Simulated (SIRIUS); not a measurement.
In2Au under changes of volume

One of the cells (22.907 Å³/atom); the others are scaled copies at fixed shape and fractional positions:

```xyz
3
Lattice="0.0000 3.2510 3.2510 3.2510 0.0000 3.2510 3.2510 3.2510 0.0000" Properties=species:S:1:pos:R:3 pbc="T T T"
Au    0.0000    0.0000    0.0000
In    4.8765    4.8765    4.8765
In    1.6255    1.6255    1.6255
```

| Property | Result |
| --- | --- |
| Program | SIRIUS 7.12.0 |
| Functional | PBEsol |
| Potentials or basis | PseudoDojo 0.4.1 PBEsol standard (scalar relativistic) |
| Cutoff | 1054 eV |
| Density cutoff | 4214 eV |
| k mesh | 7 × 7 × 7 |
| Occupations | fermi-dirac, width 0.05 eV |
| Spin | no spin polarisation |

```tsv
volume (Å³/atom)	energy over the lowest point (meV/atom)	pressure (GPa)
21.532	37.91	7.1
21.990	20.91	5.0
22.448	9.49	3.2
22.907	?	?
23.365	0.00	0.4
23.823	0.38	-0.8
24.281	3.95	-1.9
```

Question: What does the run at 22.907 Å³/atom give?

Answer: Energy over the lowest point 2.88 meV/atom; pressure 1.7 GPa.

Worked out: A Birch-Murnaghan fit of order 3 (a polynomial in V^(-2/3)) to the other rows has its minimum at 23.51 Å³/atom with B0 = V·E''(V) = 57 GPa (rough, since the energies scatter). It gives 2.70 meV/atom at 22.907 Å³/atom, against the run's 2.88, and -dE/dV = 1.6 GPa, against 1.7.

Energies are extrapolated to zero smearing.

Run times: 7 timed runs behind this (PBEsol single point; inputs of 3 atoms) took 21 to 27 s of wall time each (median 23 s), on 4 threads of Intel Xeon 6975P-C (Granite Rapids). The hosts were shared, so the times are rough.
